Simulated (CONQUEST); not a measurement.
**SiP2 under changes of volume**

One of the cells (15.279 Å³/atom); the others are scaled copies at fixed shape and fractional positions:

```
P Si
1.0
     5.68100    0.00000    0.00000
     0.00000    5.68100    0.00000
     0.00000    0.00000    5.68100
P Si
8 4
Direct
  0.89047 0.10953 0.60953
  0.39047 0.89047 0.89047
  0.10953 0.39047 0.10953
  0.60953 0.60953 0.39047
  0.10953 0.89047 0.39047
  0.60953 0.10953 0.10953
  0.89047 0.60953 0.89047
  0.39047 0.39047 0.60953
  0.50000 0.50000 0.00000
  0.00000 0.50000 0.50000
  0.50000 0.00000 0.50000
  0.00000 0.00000 0.00000
```

| Item | Value |
| --- | --- |
| Program | CONQUEST 1.3 |
| Functional | PBE |
| Potentials or basis | PseudoDojo NC PBE, DZ, grid of 60 × 60 × 60 points |
| k mesh | 5 × 5 × 5 |
| Occupations | fermi-dirac, width 0.05 eV |
| Spin | no spin polarisation |

```tsv
volume (Å³/atom)	energy over the lowest point (meV/atom)	pressure (GPa)	largest force (eV/Å)
14.362	210.23	29.5	1.150
14.668	158.40	25.1	1.020
14.973	114.25	21.4	0.907
15.279	?	?	?
15.585	45.99	14.7	0.692
15.890	20.50	12.0	0.602
16.196	0.00	9.3	0.515
```

Question: What does the run at 15.279 Å³/atom give?

Answer: Energy over the lowest point 76.88 meV/atom; pressure 17.8 GPa; largest force 0.794 eV/Å.

Worked out: A Birch-Murnaghan fit of order 3 (a polynomial in V^(-2/3)) to the other rows has no minimum within the range. It gives 77.03 meV/atom at 15.279 Å³/atom, against the run's 76.88, and -dE/dV = 17.8 GPa, against 17.8.

Energies are extrapolated to zero smearing.

Caveats: the atomic basis is small; the basis of atomic orbitals isn't converged, which shifts pressures, moduli and gaps; forces of over 1 eV/Å show positions far from the minimum, so gaps and moduli don't describe the material at rest (some runs).

Timing: 7 timed runs behind this (PBE equation of state) took 40 to 45 s of wall time each (median 42 s), on one thread of Intel Xeon Platinum 8488C (Sapphire Rapids). Launch command: `OMP_NUM_THREADS=1 Conquest`. The hosts were shared with other jobs, which can slow a run.
